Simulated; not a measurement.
# Several inputs for CaF2 with Ag replacing Ca

Cell: a supercell of CaF2 (fluorite type, Fm-3m) built from a measured structure from the Crystallography Open Database (COD), with all atoms left at the host's positions.

Space group Fm-3m (No. 225); a = 10.9240 Å.

| site | Wyckoff | site symmetry | x | y | z |
| --- | --- | --- | --- | --- | --- |
| Ag | 4a | m-3m | 0.0000 | 0.0000 | 0.0000 |
| Ca2 | 24d | m.mm | 0.2500 | 0.2500 | 0.0000 |
| Ca8 | 4b | m-3m | 0.5000 | 0.5000 | 0.5000 |
| F9 | 32f | .3m | 0.1250 | 0.1250 | 0.1250 |
| F12 | 32f | .3m | 0.6250 | 0.3750 | 0.3750 |

One atom of each set is listed; the run and its k-mesh use a cell of 24 atoms with edges of 7.72, 7.72, 7.72 Å.

Reference run. Level of theory: DFT, PBE, plane waves and PAW, scalar-relativistic, collinear spin, 420 eV cutoff, Γ-centred 3×3×3 k-points, Fermi–Dirac smearing 0.01 eV. Start moments as typed (μB): 1 on each Ag, none on the rest.

It gives V_zz (10²¹ V/m²) F9 4.06 (η 0.00), Ca2 0.13 (η 0.96), among others. Each of these runs changes the input as listed (caps on SCF iterations aside):

A. total_charge: not typed → 1
B. ENCUT: not typed → 400

(1) Which of these changes matter for the gradients?

## Answers

(1) 

```csv
run,F9 V_zz (η),Ca2 V_zz (η),"largest change of a gradient tensor, all atoms",note
A,9.12 (0.00),-0.47 (0.16),5.06,converged; cell charge +1 on a uniform background; absolute moment 1.0 → 2.1 μB; on Ca2 the largest value lies along another axis
B,–,–,–,refused: unknown field `ENCUT`
```

Run A moves a gradient tensor by up to 5.06, on F9 (V_zz from 4.06 to 9.12). Run B holds a keyword of another program.

On the reference run: The defect repeats with the cell of 24 atoms, so it feels its images: sites between two images don't show the values beside a lone defect, and zeros or small values of η there can come from the images' arrangement. The defect cell has no gap above 0.1 eV on its mesh, so the values can hang on the smearing and the k-mesh. Without spin–orbit coupling (the program notes it for Ag) the gradients can shift by some per cent, and by up to a factor of two, as the program warns. The neighbours have not yet relaxed around the defect (largest force 0.15 eV/Å), so a real crystal will differ.
